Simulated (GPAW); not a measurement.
# Pd (Fm-3m) in GPAW: equation of state with r2SCAN

Aim: the equation of state of Pd with r2SCAN.

All numbers are computed with GPAW 26.7.0; they aren't measurements. Logs are shortened: lines on timing, memory, paths and dates and some standing lists are left out, and cuts for length are marked. The log counts tension as positive stress, the text compression.

### Step 1. The structure

The structure is cubic, space group Fm-3m (No. 225). Conventional cell: a = 3.893 Å, b = 3.893 Å, c = 3.893 Å, α = 90.00°, β = 90.00°, γ = 90.00°. Pd (site symmetry m-3m) is surrounded by 12 Pd at 2.75 Å.

### Step 2. Equation of state, r2SCAN

The input, run.py:

```python
from ase import Atoms
from ase.eos import EquationOfState
from ase.io import Trajectory
from ase.units import GPa
from gpaw import GPAW, PW

atoms = Atoms(['Pd'],
              cell=[[0.0, 1.9465, 1.9465],
                    [1.9465, 0.0, 1.9465],
                    [1.9465, 1.9465, 0.0]],
              scaled_positions=[[0.0, 0.0, 0.0]],
              pbc=True)

traj = Trajectory('eos.traj', 'w')
volumes, energies = [], []
for x in [0.94, 0.96, 0.98, 1.0, 1.02, 1.04, 1.06]:
    a = atoms.copy()
    a.set_cell(atoms.cell * x**(1 / 3), scale_atoms=True)
    calc = GPAW(mode=PW(600),
                xc='MGGA_X_R2SCAN+MGGA_C_R2SCAN',
                kpts={'size': (12, 12, 12), 'gamma': True},
                occupations={'name': 'fermi-dirac', 'width': 0.05},
                nbands=17,
                convergence={'density': 1e-05, 'energy': 1e-05},
                maxiter=150,
                txt=f'eos-{x:.2f}.txt')
    a.calc = calc
    energies.append(a.get_potential_energy(force_consistent=True))
    volumes.append(a.get_volume())
    p = -a.get_stress()[:3].mean() / GPa
    calc.write(f'eos-{x:.2f}.gpw')
    traj.write(a)
    print(f'{x:.2f} {volumes[-1]:10.4f} A^3 {energies[-1]:14.6f} eV {p:9.3f} GPa', flush=True)

v0, e0, B = EquationOfState(volumes, energies, eos='birchmurnaghan').fit()
print(f'V0 = {v0:.4f} A^3, E0 = {e0:.6f} eV, B0 = {B / GPa:.2f} GPa')
```

Potentials or basis: GPAW PAW data sets (gpaw-data 1.2.1), pw.

On the command line:

```console
> OMP_NUM_THREADS=1 python run.py
```

The program printed:

```text
__  _  _
 | _ |_)|_||  |
 |__||  | ||/\| - 26.7.0

Input parameters:
  mode=PW(ecut=600.0),
  convergence={'density': 1e-05, 'energy': 1e-05},
  kpts=MonkhorstPack(size=(12, 12, 12), gamma=True),
  maxiter=150,
  nbands=17,
  occupations=Occupations(name='fermi-dirac', width=0.05),
  xc=XC(name='MGGA_X_R2SCAN+MGGA_C_R2SCAN')

Diagonalizing LCAO Hamiltonian
Converting LCAO to pw mode

       Pd

Atoms  # Å, Bohr magnetons
|   | symbol |        x |        y |        z |    initial magnetic moments |
|---|--------|----------|----------|----------|-----------------------------|
| 0 |     Pd | 0.000000 | 0.000000 | 0.000000 | ( 0.0000,  0.0000,  0.0000) |

Unit cell  # Å
| periodic |        x |        y |        z |  lengths |    angles |
|----------|----------|----------|----------|----------|-----------|
|      yes | 0.000000 | 1.906764 | 1.906764 | 2.696572 | 60.000000 |
|      yes | 1.906764 | 0.000000 | 1.906764 | 2.696572 | 60.000000 |
|      yes | 1.906764 | 1.906764 | 0.000000 | 2.696572 | 60.000000 |

Number of symmetries: 48
Symmetry operations  # r_c * U_cc + t_c -> r_c
|    | kind |            matrix            |
|----|------|------------------------------|
|  0 |  σ   |  1, 0, 0,  1, 0,-1,  1,-1, 0 |
|  1 |  C2  |  1, 0, 0,  1,-1, 0,  1, 0,-1 |
|  2 |  E   |  1, 0, 0,  0, 1, 0,  0, 0, 1 |
|  3 |  σ   |  1, 0, 0,  0, 0, 1,  0, 1, 0 |
|  4 |  C4  |  1, 0,-1,  1, 0, 0,  1,-1, 0 |
|  5 |  S6  |  1, 0,-1,  1,-1, 0,  1, 0, 0 |
|  6 |  σ   |  1, 0,-1,  0, 1,-1,  0, 0,-1 |
|  7 |  C3  |  1, 0,-1,  0, 0,-1,  0, 1,-1 |
|  8 |  S6  |  1,-1, 0,  1, 0, 0,  1, 0,-1 |
|  9 |  C4  |  1,-1, 0,  1, 0,-1,  1, 0, 0 |
| 10 |  C3  |  1,-1, 0,  0,-1, 1,  0,-1, 0 |
| 11 |  σ   |  1,-1, 0,  0,-1, 0,  0,-1, 1 |
| 12 |  σ   |  0, 1, 0,  1, 0, 0,  0, 0, 1 |
| 13 |  C4  |  0, 1, 0,  0, 1,-1, -1, 1, 0 |
| 14 |  C3  |  0, 1, 0,  0, 0, 1,  1, 0, 0 |
| 15 |  S6  |  0, 1, 0, -1, 1, 0,  0, 1,-1 |
| 16 |  C2  |  0, 1,-1,  1, 0,-1,  0, 0,-1 |
| 17 |  σ   |  0, 1,-1,  0, 1, 0, -1, 1, 0 |
| 18 |  S4  |  0, 1,-1,  0, 0,-1,  1, 0,-1 |
| 19 |  C4  |  0, 1,-1, -1, 1, 0,  0, 1, 0 |
| 20 |  C3  |  0, 0, 1,  1, 0, 0,  0, 1, 0 |
| 21 |  σ   |  0, 0, 1,  0, 1, 0,  1, 0, 0 |
| 22 |  S6  |  0, 0, 1,  0,-1, 1, -1, 0, 1 |
| 23 |  C4  |  0, 0, 1, -1, 0, 1,  0,-1, 1 |
| 24 |  S4  |  0, 0,-1,  1, 0,-1,  0, 1,-1 |
| 25 |  C3  |  0, 0,-1,  0, 1,-1,  1, 0,-1 |
| 26 |  C2  |  0, 0,-1,  0,-1, 0, -1, 0, 0 |
| 27 |  S6  |  0, 0,-1, -1, 0, 0,  0,-1, 0 |
| 28 |  S4  |  0,-1, 1,  1,-1, 0,  0,-1, 0 |
| 29 |  C4  |  0,-1, 1,  0, 0, 1, -1, 0, 1 |
| 30 |  C2  |  0,-1, 1,  0,-1, 0,  1,-1, 0 |
| 31 |  σ   |  0,-1, 1, -1, 0, 1,  0, 0, 1 |
| 32 |  C3  |  0,-1, 0,  1,-1, 0,  0,-1, 1 |
| 33 |  S6  |  0,-1, 0,  0, 0,-1, -1, 0, 0 |
| 34 |  S4  |  0,-1, 0,  0,-1, 1,  1,-1, 0 |
| 35 |  C2  |  0,-1, 0, -1, 0, 0,  0, 0,-1 |
| 36 |  C2  | -1, 1, 0,  0, 1, 0,  0, 1,-1 |
| 37 |  S6  | -1, 1, 0,  0, 1,-1,  0, 1, 0 |
| 38 |  S4  | -1, 1, 0, -1, 0, 1, -1, 0, 0 |
| 39 |  C3  | -1, 1, 0, -1, 0, 0, -1, 0, 1 |
| 40 |  S6  | -1, 0, 1,  0, 0, 1,  0,-1, 1 |
| 41 |  C2  | -1, 0, 1,  0,-1, 1,  0, 0, 1 |
| 42 |  C3  | -1, 0, 1, -1, 1, 0, -1, 0, 0 |
| 43 |  S4  | -1, 0, 1, -1, 0, 0, -1, 1, 0 |
| 44 |  C2  | -1, 0, 0,  0, 0,-1,  0,-1, 0 |
| 45 |  i   | -1, 0, 0,  0,-1, 0,  0, 0,-1 |
| 46 |  σ   | -1, 0, 0, -1, 1, 0, -1, 0, 1 |
| 47 |  C2  | -1, 0, 0, -1, 0, 1, -1, 1, 0 |

BZ-sampling:
  Number of BZ points: 1728
  Number of IBZ points: 72

  Monkhorst-Pack size: [12, 12, 12]
  Monkhorst-Pack shift: [0.041666666666666664, 0.041666666666666664, 0.041666666666666664]

K-points  # in reciprocal-cell coordinates
|     |                                coordinates |     weight |
|-----|--------------------------------------------|------------|
|   0 | ( -0.00000000,  -0.00000000,  -0.00000000) | 0.00057870 |
|   1 | (  0.08333333,   0.08333333,  -0.00000000) | 0.00347222 |
|   2 | (  0.08333333,   0.08333333,   0.08333333) | 0.00462963 |
|   3 | (  0.16666667,   0.08333333,   0.08333333) | 0.00694444 |
|   4 | (  0.16666667,   0.16666667,  -0.00000000) | 0.00347222 |
|   5 | (  0.16666667,   0.16666667,   0.08333333) | 0.01388889 |
|   6 | (  0.16666667,   0.16666667,   0.16666667) | 0.00462963 |
|   7 | (  0.25000000,   0.16666667,   0.08333333) | 0.01388889 |
|   8 | (  0.25000000,   0.16666667,   0.16666667) | 0.01388889 |
|   9 | (  0.25000000,   0.25000000,  -0.00000000) | 0.00347222 |
| ... |                                            |            |
|  71 | (  0.50000000,   0.50000000,   0.50000000) | 0.00231481 |

Plane wave coefficients: 477
Cutoff: 600.0 eV

Spin-components: 1 (collinear spins)
Bands:           17
Projectors:      6
Spin-degeneracy: 2
Datatype:        complex128

Parallelization:
  kpt:    1
  domain: 1
  band:   1

Density:
  Valence electrons: 16.0
  Components: 1
  Grid points: [16 16 16]
  Charge: 0.0  # |e|

Potential:
  Grid points: [16 16 16]

species:
  Pd:
    name:    Palladium
    Z:       46.0
    valence: 16
    core:    30
    charge:  0.0  # [|e|]
    compensation charges:
      type: gauss
      rc: 0.38  # [Å]
      lmax: 2
    cutoffs:
      filter: 2.38  # [Å]
      core: 2.28  # [Å]
    projectors
    | kind |    occ | energy [eV] | rcut [Å] |
    |------|--------|-------------|----------|
    |   5s |  0.000 |      -3.315 |    1.228 |
    |   4p |  6.000 |     -51.209 |    1.360 |
    |   5p |  0.000 |      -0.314 |    1.360 |
    |   4d | 10.000 |      -4.047 |    1.228 |
    |    s |        |      23.896 |    1.228 |
    |    d |        |      23.165 |    1.228 |

    Using partial waves for Pd as LCAO basis

Reference energy: -137227.490718  # eV

eigensolver:
  PPCG
  Converge bands: occupied
  niter=2

density mixing:
  MSR1-Mixer
  Pratt-step length: 0.05
  Maximum mixing coefficient: 0.75
  Old densities: 10
  SVD Regularization: 0.005
  Good broyden scale: 1.0
  Trust region scale: 1.0
  Backstep threshold: 4.0
  History deletion threshold: 6.0
  Fourier metric: weight=20.0, sigma=0.015

occupation numbers:
  Fermi-Dirac:
    width: 0.0500  # eV

poisson solver:
  ecut: 4800.0  # eV

xc functional:
  name: MGGA_X_R2SCAN+MGGA_C_R2SCAN with 2 nearest neighbor stencil

convergence criteria:
- Maximum integral of absolute [dens]ity change: 1e-05 electrons / valence electron
- Maximum [total energy] change in last 3 cyles: 1e-05 eV / valence electron
- Maximum integral of absolute [eigenst]ate change: 4e-08 eV^2 / valence electron
maximum number of iterations: 150

SCF iterations
|iter     | |      energy | eigst |  dens |
|---------|-|-------------|-------|-------|
|iter:   1| |  -21.459846 | -0.01 |       |
|iter:   2| |  -17.274557 | -1.38 | -0.99 |
|iter:   3| |  -17.023923 | -2.34 | -1.15 |
|iter:   4| |  -16.886439 | -2.07 | -1.33 |
|iter:   5| |  -16.891202 | -2.70 | -1.82 |
|iter:   6| |  -16.895704 | -2.74 | -2.21 |
|iter:   7| |  -16.895119 | -5.03 | -2.63 |
|iter:   8| |  -16.895083 | -5.75 | -3.20 |
|iter:   9| |  -16.895080c| -6.17 | -3.64 |
|iter:  10| |  -16.895080c| -7.76c| -4.72 |
|iter:  11| |  -16.895080c| -8.33c| -5.04c|

Converged in 11 steps
Energy contributions relative to reference atoms: (reference = -137227.490718)

Energy contributions:
  Kinetic:           6.972066
  Coulomb:          -9.870382
  Zero:             -0.199694
  External:          0.000000
  Xc:              -13.788533
  Entropy:          -0.017076
  Spinorbit:         0.000000
  ----------------------------
  Free energy:     -16.903618
  Extrapolated:    -16.895080

dipole moment: (-11.280162, -11.280162, -11.280162)  # |e|*Ang

Fermi level: 10.319
Eigenvalues  # (at kpt = [-0.000, -0.000, -0.000])
| band index |      eig [eV] | occ [0-2] |
|------------|---------------|-----------|
|          0 |       -40.924 |     2.000 |
|          1 |       -40.924 |     2.000 |
|          2 |       -40.924 |     2.000 |
|          3 |         2.706 |     2.000 |
|          4 |         7.113 |     2.000 |
|          5 |         7.113 |     2.000 |
|          6 |         7.113 |     2.000 |
|          7 |         8.895 |     2.000 |
|          8 |         8.895 |     2.000 |
|          9 |        28.788 |     0.000 |
|         10 |        30.002 |     0.000 |
|         11 |        34.395 |     0.000 |
|         12 |        34.395 |     0.000 |
|         13 |        34.395 |     0.000 |
|         14 |        39.459 |     0.000 |
|         15 |        43.159 |     0.000 |
|         16 |        43.159 |     0.000 |

No gap
No difference between direct/indirect transitions

Stress tensor  # eV/Ang^3
|         x |         y |         z |
|-----------|-----------|-----------|
| -0.118951 |  0.000000 |  0.000000 |
|  0.000000 | -0.118951 |  0.000000 |
|  0.000000 |  0.000000 | -0.118951 |

# Writing to eos-0.94.gpw (mode='')
```

eos-0.98.txt:

```text
SCF iterations
|iter     | |      energy | eigst |  dens |
|---------|-|-------------|-------|-------|
|iter:   1| |  -21.593642 | -0.02 |       |
|iter:   2| |  -17.330469 | -1.35 | -0.98 |
|iter:   3| |  -17.071942 | -2.30 | -1.14 |
|iter:   4| |  -16.933990 | -2.04 | -1.32 |
|iter:   5| |  -16.939857 | -2.71 | -1.81 |
[... 33 lines left out ...]
|          4 |         6.603 |     2.000 |
|          5 |         6.603 |     2.000 |
[... 9 lines left out ...]
|         15 |        41.564 |     0.000 |
|         16 |        41.564 |     0.000 |

No gap
No difference between direct/indirect transitions

Stress tensor  # eV/Ang^3
|         x |         y |         z |
|-----------|-----------|-----------|
| -0.051714 |  0.000000 |  0.000000 |
|  0.000000 | -0.051714 |  0.000000 |
|  0.000000 |  0.000000 | -0.051714 |

# Writing to eos-0.98.gpw (mode='')
```

It took 3.2 min on 1 thread of Arm Neoverse V2, shared host; peak memory 0.55 GiB.

What came out:

```yaml
Equilibrium_volume: "15.04 Å³/atom (rough: see the caveat)"
Bulk_modulus: 185 GPa (rough)
```

Energy against volume, from the lowest point:
```
volume (Å³/atom)  energy (meV/atom)
          13.865              64.14
          14.160              34.42
          14.455              14.60
          14.750               3.48
          15.045               0.00
          15.340               3.22
          15.635              12.31
```

Caveat: the PAW data sets were made with another functional, which shifts forces and pressure a little.
